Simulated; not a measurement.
## Why doesn't this Ac calculation finish?

System: Ac, an experimental structure (space group Fm-3m); the cell holds 1 atom. Source: COD entry 9008458, which need not be the ambient phase.

Level of theory: development build ahead of 0.2.0, DFT, PBE, PAW, plane waves, scalar-relativistic.

```yaml
crystal:
  lattice:
    - [0.0, 2.6555, 2.6555]
    - [2.6555, 0.0, 2.6555]
    - [2.6555, 2.6555, 0.0]
  atoms:
    - { symbol: Ac, position: [0.0, 0.0, 0.0] }
hamiltonian:
  xc: pbe
  pseudopotentials: { kind: paw }
basis:
  ecutwfc: 420
kpoints:
  mp_grid: { grid: [9, 9, 9] }
scf:
  occupations: { method: fermi_dirac, width: 0.05 }
  lower_state_search: "off"
  algorithm: density_mixing
  max_iter: 80
  mixing: { algorithm: anderson, ndim: 1, beta: 0.05, preconditioner: none }
output:
  forces: true
  stress: true
```

The starting density is a sum of atomic densities.

The run was started with:
```sh
dft run input.yaml --threads 2 --pin off --max-ram 5120MiB --backend cpu --events-out ev --progress --plain --runs-dir out
```

Wall time and machine: 5.5 s on 2 threads of Intel(R) Xeon(R) Platinum 8488C (Sapphire Rapids), with other jobs on the host, peak memory 0.31 GiB.

```
iteration  Harris–Foulkes energy + 16035 (eV)  density residual (eV)
        1                              0.5425               8.39e-02
        2                              0.5484               7.05e-02
        3                              0.5536               5.94e-02
        4                              0.5579               5.01e-02
        5                              0.5615               4.22e-02
        6                              0.5645               3.56e-02
        8                              0.5691               2.53e-02
       15                              0.5766               7.97e-03
       23                              0.5788               2.27e-03
       30                              0.5793               8.07e-04
       37                              0.5795               3.06e-04
       44                              0.5795               1.24e-04
       51                              0.5795               5.24e-05
       58                              0.5795               2.31e-05
       66                              0.5795               9.44e-06
       73                              0.5795               4.41e-06
       76                              0.5795               3.20e-06
       77                              0.5795               2.87e-06
       78                              0.5795               2.59e-06
       79                              0.5795               2.33e-06
       80                              0.5795               2.09e-06
```

The run ends with: did not converge after 80 iterations: dr2 = 2.09e-6 (threshold 1.00e-7), under the density mixer `anderson` [...]

Question: What is the cause, and what cures it?

Answer: The residual is still falling at the end, but too slowly: by 4.6 decades in 80 iterations (from 8.4e-02 to 2.1e-06 eV); the run has run out of iterations. The setting at fault is “linear mixing, β 0.05, no preconditioner”: with the default settings (MSR1 mixing, preconditioner none) the same cell converges in 6 iterations, with no gap on the k-mesh. With simple mixing and a small β each step removes only a small part of the error. Changes that cure it: a switch to direct minimisation allowed after 20 iterations, with a limit of 80 (25 iterations); iteration limit raised to 200 (110 iterations); β raised to 0.5 (10 iterations). No help: Kerker preconditioner added (still too slow, last residual 4e-04 eV).
